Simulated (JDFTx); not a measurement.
# TaC (Fm-3m) in JDFTx: a series of runs

The runs below take TaC through relaxation of cell and atoms, relaxation of the atoms, with PBE.

Everything below comes from runs of JDFTx 1.7.0 (patched build). Logs are shortened: lines on timing, memory, paths and dates and some standing lists are left out, and cuts for length are marked. The log counts tension as positive stress, the text compression.

## Step 1: Starting point

It takes space group Fm-3m (No. 225, cubic). The conventional cell has a = 4.446 Å, b = 4.446 Å, c = 4.446 Å, α = 90.00°, β = 90.00°, γ = 90.00°. Ta (site symmetry m-3m) is surrounded by 6 C at 2.22 Å. C (site symmetry m-3m) has 6 Ta at 2.22 Å as nearest neighbours.

## Step 2: Relaxation of cell and atoms, PBE

Input file TaC.in:

```
lattice \
    0.0000000000     4.2008611750     4.2008611750 \
    4.2008611750     0.0000000000     4.2008611750 \
    4.2008611750     4.2008611750     0.0000000000
coords-type Lattice
ion Ta     0.0000000000     0.0000000000     0.0000000000 1
ion C      0.5000000000     0.5000000000     0.5000000000 1

ion-species pseudo/Ta.upf
ion-species pseudo/C.upf
elec-cutoff 41 328
elec-ex-corr gga-PBE
kpoint-folding 10 10 10
elec-smearing Fermi 0.0018374661
elec-n-bands 14
electronic-SCF nIterations 100 energyDiffThreshold 1e-10
electronic-minimize nIterations 30 energyDiffThreshold 1e-7
forces-output-coords Cartesian
lattice-minimize nIterations 30 energyDiffThreshold 1e-7

dump-name run.$VAR
dump End Ecomponents EigStats BandEigs Kpoints Forces Stress
```

Potentials or basis: PseudoDojo-SR-PBE-0.5-standard.

The run is started by

```bash
jdftx -c 1 -i TaC.in -o TaC.out
```

Output:

```text
*************** JDFTx 1.7.0 (patched build) ***************

[... 9 lines left out ...]
---------- Initializing the Grid ----------
R =
[            0      4.20086      4.20086  ]
[      4.20086            0      4.20086  ]
[      4.20086      4.20086            0  ]
unit cell volume = 148.267
G =
[  -0.747845   0.747845   0.747845  ]
[   0.747845  -0.747845   0.747845  ]
[   0.747845   0.747845  -0.747845  ]
Minimum fftbox size, Smin = [  52  52  52  ]
Chosen fftbox size, S = [  54  54  54  ]

---------- Initializing tighter grid for wavefunction operations ----------
R =
[            0      4.20086      4.20086  ]
[      4.20086            0      4.20086  ]
[      4.20086      4.20086            0  ]
unit cell volume = 148.267
G =
[  -0.747845   0.747845   0.747845  ]
[   0.747845  -0.747845   0.747845  ]
[   0.747845   0.747845  -0.747845  ]
Minimum fftbox size, Smin = [  36  36  36  ]
Chosen fftbox size, S = [  36  36  36  ]

---------- Exchange Correlation functional ----------
Initalized PBE GGA exchange.
Initalized PBE GGA correlation.

---------- Setting up pseudopotentials ----------
Width of ionic core gaussian charges (only for fluid interactions / plotting) set to 0

Reading pseudopotential file 'pseudo/Ta.upf':
  'Ta' pseudopotential, 'PBE' functional
  Generated using ONCVPSP code by D. R. Hamann
  13 valence electrons, 4 orbitals, 8 projectors, 1001 radial grid points, with lMax = 3
    5S    l: 0   occupation:  2.0   eigenvalue: -2.682802
    5P    l: 1   occupation:  6.0   eigenvalue: -1.447891
    5D    l: 2   occupation:  3.0   eigenvalue: -0.131962
    6S    l: 0   occupation:  2.0   eigenvalue: -0.200010
  Core radius for overlap checks: 2.22 bohrs.

Reading pseudopotential file 'pseudo/C.upf':
  'C' pseudopotential, 'PBE' functional
  Generated using ONCVPSP code by D. R. Hamann
  4 valence electrons, 2 orbitals, 4 projectors, 1001 radial grid points, with lMax = 1
    2S    l: 0   occupation:  2.0   eigenvalue: -0.505335
    2P    l: 1   occupation:  2.0   eigenvalue: -0.194238
  Core radius for overlap checks: 1.21 bohrs.

Initialized 2 species with 2 total atoms.

Folded 1 k-points by 10x10x10 to 1000 k-points.

---------- Setting up k-points, bands, fillings ----------
Reduced to 47 k-points under symmetry.
Computing the number of bands and number of electrons
Calculating initial fillings.
nElectrons:  17.000000   nBands: 14   nStates: 47

----- Setting up reduced wavefunction bases (one per k-point) -----
average nbasis = 1859.569 , ideal nbasis = 1859.151

---------- Setting up ewald sum ----------
Optimum gaussian width for ewald sums = 1.907958 bohr.
Real space sum over 1331 unit cells with max indices [  5  5  5  ]
Reciprocal space sum over 2197 terms with max indices [  6  6  6  ]

---------- Allocating electronic variables ----------
Initializing wave functions:  linear combination of atomic orbitals
Ta pseudo-atom occupations:   s ( 2 2 )  p ( 6 )  d ( 3 )
C pseudo-atom occupations:   s ( 2 )  p ( 2 )
	FillingsUpdate:  mu: +0.739575465  nElectrons: 17.000000
LCAOMinimize: Iter:   0  F: -64.6277752090897195  |grad|_K:  9.252e-03  alpha:  1.000e+00
	FillingsUpdate:  mu: +0.755382790  nElectrons: 17.000000
LCAOMinimize: Iter:   1  F: -64.7927026937315134  |grad|_K:  7.964e-04  alpha:  3.020e-01  linmin: -4.860e-01  cgtest:  9.201e-01
LCAOMinimize: Encountered beta<0, resetting CG.
[... 7 lines of inner loops ...]
LCAOMinimize: 	Predicted alpha/alphaT>3.000000, increasing alphaT to 9.250982e-01.
	FillingsUpdate:  mu: +0.752048855  nElectrons: 17.000000
LCAOMinimize: Iter:   5  F: -64.7937722132581939  |grad|_K:  2.908e-08  alpha:  9.608e-01  linmin: -2.667e-04  cgtest:  4.007e-03
LCAOMinimize: Converged (|Delta F|<1.000000e-06 for 2 iters).

--------- Lattice Minimization ---------

-------- Electronic minimization -----------
Will mix electronic density at each iteration.
	FillingsUpdate:  mu: +0.752048855  nElectrons: 17.000000
	FillingsUpdate:  mu: +0.739268766  nElectrons: 17.000000
SCF: Cycle:  0   F: -64.839652659296249   dF: -4.588e-02   |Residual|: 5.516e-02   |deigs|: 2.496e-02
	FillingsUpdate:  mu: +0.737149044  nElectrons: 17.000000
SCF: Cycle:  1   F: -64.840938216326620   dF: -1.286e-03   |Residual|: 2.461e-02   |deigs|: 8.661e-03
	FillingsUpdate:  mu: +0.734573391  nElectrons: 17.000000
SCF: Cycle:  2   F: -64.841124895728925   dF: -1.867e-04   |Residual|: 6.746e-03   |deigs|: 5.008e-03
	FillingsUpdate:  mu: +0.734033861  nElectrons: 17.000000
SCF: Cycle:  3   F: -64.841131652430391   dF: -6.757e-06   |Residual|: 1.770e-03   |deigs|: 1.073e-03
	FillingsUpdate:  mu: +0.734167978  nElectrons: 17.000000
SCF: Cycle:  4   F: -64.841132732783862   dF: -1.080e-06   |Residual|: 3.339e-04   |deigs|: 3.231e-04
	FillingsUpdate:  mu: +0.734143964  nElectrons: 17.000000
SCF: Cycle:  5   F: -64.841132850633457   dF: -1.178e-07   |Residual|: 1.240e-04   |deigs|: 8.657e-05
	FillingsUpdate:  mu: +0.734136921  nElectrons: 17.000000
SCF: Cycle:  6   F: -64.841132862620512   dF: -1.199e-08   |Residual|: 6.826e-05   |deigs|: 5.219e-05
	FillingsUpdate:  mu: +0.734141498  nElectrons: 17.000000
SCF: Cycle:  7   F: -64.841132866741589   dF: -4.121e-09   |Residual|: 1.641e-05   |deigs|: 4.702e-05
	FillingsUpdate:  mu: +0.734141575  nElectrons: 17.000000
SCF: Cycle:  8   F: -64.841132867306129   dF: -5.645e-10   |Residual|: 1.743e-05   |deigs|: 3.321e-05
[... 50 lines left out ...]
# Energy components:
   Eewald =      -57.2222970290841531
       EH =        7.1871841662922291
     Eloc =      -29.8455067461235970
      Enl =        4.4330345522135275
      Exc =      -16.9961884423486609
 Exc_core =        6.3304775030662785
       KE =       21.2722547572458183
-------------------------------------
     Etot =      -64.8410412387385549
       TS =        0.0000916288082514
-------------------------------------
        F =      -64.8411328675468042

LatticeMinimize: Iter:   0  F: -64.841132867546804  |grad|_K:  1.053e-02

#--- Lowdin population analysis ---
# oxidation-state Ta +0.810
# oxidation-state C -0.760

-------- Electronic minimization -----------
Will mix electronic density at each iteration.
	FillingsUpdate:  mu: +0.734141571  nElectrons: 17.000000
	FillingsUpdate:  mu: +0.731379169  nElectrons: 17.000000
SCF: Cycle:  0   F: -64.841231761258200   dF: -3.024e-06   |Residual|: 9.190e-04   |deigs|: 2.146e-06
	FillingsUpdate:  mu: +0.731442045  nElectrons: 17.000000
SCF: Cycle:  1   F: -64.841233381253332   dF: -1.620e-06   |Residual|: 1.825e-04   |deigs|: 1.493e-04
	FillingsUpdate:  mu: +0.731437273  nElectrons: 17.000000
SCF: Cycle:  2   F: -64.841233408013181   dF: -2.676e-08   |Residual|: 9.702e-05   |deigs|: 6.820e-06
	FillingsUpdate:  mu: +0.731435269  nElectrons: 17.000000
SCF: Cycle:  3   F: -64.841233413477767   dF: -5.465e-09   |Residual|: 1.888e-05   |deigs|: 5.065e-06
	FillingsUpdate:  mu: +0.731433497  nElectrons: 17.000000
SCF: Cycle:  4   F: -64.841233414560790   dF: -1.083e-09   |Residual|: 1.477e-05   |deigs|: 4.721e-06
	FillingsUpdate:  mu: +0.731432246  nElectrons: 17.000000
SCF: Cycle:  5   F: -64.841233414832544   dF: -2.718e-10   |Residual|: 6.860e-06   |deigs|: 2.746e-06
	FillingsUpdate:  mu: +0.731432844  nElectrons: 17.000000
SCF: Cycle:  6   F: -64.841233414887967   dF: -5.542e-11   |Residual|: 2.157e-06   |deigs|: 1.503e-06
[... 30 lines left out ...]
# Energy components:
   Eewald =      -57.1566429144705737
       EH =        7.2072792095068889
     Eloc =      -29.9232239092048751
      Enl =        4.4330785606643497
      Exc =      -16.9923663697694920
 Exc_core =        6.3304774728299744
       KE =       21.2602569784965745
-------------------------------------
     Etot =      -64.8411409719471692
       TS =        0.0000924429502410
-------------------------------------
        F =      -64.8412334148974168

LatticeMinimize: Iter:   1  F: -64.841233414897417  |grad|_K:  8.581e-03  alpha:  1.000e+00  linmin: -1.000e+00

#--- Lowdin population analysis ---
# oxidation-state Ta +0.812
# oxidation-state C -0.762

-------- Electronic minimization -----------
Will mix electronic density at each iteration.
	FillingsUpdate:  mu: +0.731432841  nElectrons: 17.000000
	FillingsUpdate:  mu: +0.719783660  nElectrons: 17.000000
SCF: Cycle:  0   F: -64.841401781156321   dF: -4.995e-05   |Residual|: 4.312e-03   |deigs|: 3.617e-05
	FillingsUpdate:  mu: +0.720063183  nElectrons: 17.000000
SCF: Cycle:  1   F: -64.841433571790304   dF: -3.179e-05   |Residual|: 8.983e-04   |deigs|: 6.742e-04
	FillingsUpdate:  mu: +0.720028211  nElectrons: 17.000000
SCF: Cycle:  2   F: -64.841434356862820   dF: -7.851e-07   |Residual|: 3.433e-04   |deigs|: 6.126e-05
	FillingsUpdate:  mu: +0.720019015  nElectrons: 17.000000
SCF: Cycle:  3   F: -64.841434390998046   dF: -3.414e-08   |Residual|: 3.396e-05   |deigs|: 9.630e-06
	FillingsUpdate:  mu: +0.720015955  nElectrons: 17.000000
SCF: Cycle:  4   F: -64.841434395884392   dF: -4.886e-09   |Residual|: 1.438e-05   |deigs|: 5.101e-06
	FillingsUpdate:  mu: +0.720014084  nElectrons: 17.000000
SCF: Cycle:  5   F: -64.841434396972801   dF: -1.088e-09   |Residual|: 5.783e-06   |deigs|: 3.569e-06
	FillingsUpdate:  mu: +0.720014008  nElectrons: 17.000000
SCF: Cycle:  6   F: -64.841434397206044   dF: -2.332e-10   |Residual|: 2.653e-06   |deigs|: 3.933e-07
[... 32 lines left out ...]
# Energy components:
   Eewald =      -56.8789606610537746
       EH =        7.2928102714017911
     Eloc =      -30.2527581461908639
      Enl =        4.4333320283871247
      Exc =      -16.9762932109534148
 Exc_core =        6.3304772908984956
       KE =       21.2100540100406221
-------------------------------------
     Etot =      -64.8413384174700127
       TS =        0.0000959797953448
-------------------------------------
        F =      -64.8414343972653597

LatticeMinimize: Iter:   2  F: -64.841434397265360  |grad|_K:  4.670e-04  alpha:  1.000e+00  linmin: -1.000e+00

#--- Lowdin population analysis ---
# oxidation-state Ta +0.819
# oxidation-state C -0.768

-------- Electronic minimization -----------
Will mix electronic density at each iteration.
	FillingsUpdate:  mu: +0.720014052  nElectrons: 17.000000
	FillingsUpdate:  mu: +0.719390224  nElectrons: 17.000000
SCF: Cycle:  0   F: -64.841434911277958   dF: -1.513e-07   |Residual|: 2.078e-04   |deigs|: 1.397e-07
	FillingsUpdate:  mu: +0.719404787  nElectrons: 17.000000
SCF: Cycle:  1   F: -64.841435000147158   dF: -8.887e-08   |Residual|: 4.217e-05   |deigs|: 3.449e-05
	FillingsUpdate:  mu: +0.719403835  nElectrons: 17.000000
SCF: Cycle:  2   F: -64.841435001543829   dF: -1.397e-09   |Residual|: 2.329e-05   |deigs|: 1.127e-06
	FillingsUpdate:  mu: +0.719403396  nElectrons: 17.000000
SCF: Cycle:  3   F: -64.841435001883980   dF: -3.402e-10   |Residual|: 5.064e-06   |deigs|: 1.401e-06
	FillingsUpdate:  mu: +0.719402907  nElectrons: 17.000000
SCF: Cycle:  4   F: -64.841435001956711   dF: -7.273e-11   |Residual|: 4.064e-06   |deigs|: 1.319e-06
	FillingsUpdate:  mu: +0.719402642  nElectrons: 17.000000
SCF: Cycle:  5   F: -64.841435001978198   dF: -2.149e-11   |Residual|: 1.699e-06   |deigs|: 6.276e-07
SCF: Converged (|Delta E|<1.000000e-10 for 2 iters).
[... 27 lines left out ...]
# Energy components:
   Eewald =      -56.8640534862347025
       EH =        7.2974283975134195
     Eloc =      -30.2704922699187016
      Enl =        4.4333483805782352
      Exc =      -16.9754354101938745
 Exc_core =        6.3304772773650750
       KE =       21.2073882829208102
-------------------------------------
     Etot =      -64.8413388279697358
       TS =        0.0000961740084580
-------------------------------------
        F =      -64.8414350019781978

LatticeMinimize: Iter:   3  F: -64.841435001978198  |grad|_K:  3.596e-05  alpha:  1.000e+00  linmin: -1.000e+00

#--- Lowdin population analysis ---
# oxidation-state Ta +0.820
# oxidation-state C -0.769

-------- Electronic minimization -----------
Will mix electronic density at each iteration.
	FillingsUpdate:  mu: +0.719402642  nElectrons: 17.000000
	FillingsUpdate:  mu: +0.719355794  nElectrons: 17.000000
SCF: Cycle:  0   F: -64.841435004404488   dF: -8.642e-11   |Residual|: 9.140e-06   |deigs|: 5.429e-08
	FillingsUpdate:  mu: +0.719356414  nElectrons: 17.000000
SCF: Cycle:  1   F: -64.841435005605476   dF: -1.201e-09   |Residual|: 9.267e-06   |deigs|: 1.456e-06
	FillingsUpdate:  mu: +0.719356704  nElectrons: 17.000000
SCF: Cycle:  2   F: -64.841435005709059   dF: -1.036e-10   |Residual|: 4.810e-06   |deigs|: 7.765e-07
	FillingsUpdate:  mu: +0.719356541  nElectrons: 17.000000
SCF: Cycle:  3   F: -64.841435005678974   dF: +3.008e-11   |Residual|: 5.779e-06   |deigs|: 2.878e-07
	FillingsUpdate:  mu: +0.719356702  nElectrons: 17.000000
SCF: Cycle:  4   F: -64.841435005727106   dF: -4.813e-11   |Residual|: 1.111e-06   |deigs|: 5.794e-07
	FillingsUpdate:  mu: +0.719356755  nElectrons: 17.000000
SCF: Cycle:  5   F: -64.841435005729238   dF: -2.132e-12   |Residual|: 1.672e-07   |deigs|: 1.754e-07
SCF: Converged (|Delta E|<1.000000e-10 for 2 iters).
[... 27 lines left out ...]
# Energy components:
   Eewald =      -56.8629313333480866
       EH =        7.2977752425143843
     Eloc =      -30.2718234307431615
      Enl =        4.4333504784222200
      Exc =      -16.9753700484024570
 Exc_core =        6.3304772763547525
       KE =       21.2071829977751776
-------------------------------------
     Etot =      -64.8413388174271574
       TS =        0.0000961883020836
-------------------------------------
        F =      -64.8414350057292381

LatticeMinimize: Iter:   4  F: -64.841435005729238  |grad|_K:  4.784e-06  alpha:  1.000e+00  linmin: -1.000e+00

#--- Lowdin population analysis ---
# oxidation-state Ta +0.820
# oxidation-state C -0.769

-------- Electronic minimization -----------
Will mix electronic density at each iteration.
	FillingsUpdate:  mu: +0.719356755  nElectrons: 17.000000
	FillingsUpdate:  mu: +0.719350498  nElectrons: 17.000000
SCF: Cycle:  0   F: -64.841435005765021   dF: -1.137e-12   |Residual|: 1.031e-06   |deigs|: 4.914e-08
	FillingsUpdate:  mu: +0.719350568  nElectrons: 17.000000
SCF: Cycle:  1   F: -64.841435005785186   dF: -2.017e-11   |Residual|: 9.892e-07   |deigs|: 1.879e-07
SCF: Converged (|Delta E|<1.000000e-10 for 2 iters).
[... 27 lines left out ...]
# Energy components:
   Eewald =      -56.8627812977671070
       EH =        7.2978231069157049
     Eloc =      -30.2720038459653438
      Enl =        4.4333507972869839
      Exc =      -16.9753613762339981
 Exc_core =        6.3304772762195229
       KE =       21.2071565231865407
-------------------------------------
     Etot =      -64.8413388163576911
       TS =        0.0000961894274894
-------------------------------------
        F =      -64.8414350057851863

LatticeMinimize: Iter:   5  F: -64.841435005785186  |grad|_K:  2.140e-07  alpha:  1.000e+00  linmin:  1.000e+00
LatticeMinimize: Converged (|Delta F|<1.000000e-07 for 2 iters).

#--- Lowdin population analysis ---
# oxidation-state Ta +0.820
# oxidation-state C -0.769

Dumping 'run.eigStats' ...
	eMin: -1.809157 at state 0 ( [ +0.000000 +0.000000 +0.000000 ] spin 0 )
	HOMO: +0.718125 at state 2 ( [ +0.000000 +0.000000 +0.200000 ] spin 0 )
	mu  : +0.719351
	LUMO: +0.724743 at state 25 ( [ +0.000000 +0.300000 -0.400000 ] spin 0 )
	eMax: +1.174571 at state 45 ( [ +0.200000 +0.400000 -0.300000 ] spin 0 )
	HOMO-LUMO gap: +0.006618
	Optical gap  : +0.028117 at state 2 ( [ +0.000000 +0.000000 +0.200000 ] spin 0 )
Done!
[note: the HOMO, LUMO and gaps printed at the end count levels as full or empty at half filling, so they show a gap where a level is partly filled]
```

It took 2 min on 1 thread of AMD EPYC 9R14 (Zen 4), shared host; peak memory 0.12 GiB.

What came out:

```yaml
Free_energy: -1764.4253 eV
Relaxed_volume: 11.20 Å³/atom
Relaxed_cell: a = 3.164 Å, b = 3.164 Å, c = 3.164 Å, α = 60.00°, β = 60.00°, γ = 60.00°
Space_group_after_relaxing_to_0.05_Å: Fm-3m (No. 225)
Energy_gained_by_relaxing: 4.1 meV/atom
Ionic_steps: 6
Pressure_after_relaxing: 0.0 GPa
Band_gap_on_the_k_mesh: none (metal or under the smearing width)
Loewdin_charges: Ta +0.82; C -0.77 e
```

The path:
| step | energy change (eV) | largest force (eV/Å) | pressure (GPa) | volume (Å³) |
| --- | --- | --- | --- | --- |
| 1 | 0.0000 | 0.0000 | 6.39 | 21.97 |
| 2 | -0.0027 | 0.0000 | 5.19 | 22.05 |
| 3 | -0.0082 | 0.0000 | 0.28 | 22.37 |
| 4 | -0.0082 | 0.0000 | 0.02 | 22.39 |
| 5 | -0.0082 | 0.0000 | 0.00 | 22.39 |
| 6 | -0.0082 | 0.0000 | 0.00 | 22.39 |

Final structure:
```
CELL_PARAMETERS angstrom
0.00000 2.23705 2.23705
2.23705 0.00000 2.23705
2.23705 2.23705 0.00000
ATOMIC_POSITIONS crystal
Ta 0.00000 0.00000 0.00000
C 0.50000 0.50000 0.50000
```

[end of part 1 of 2]
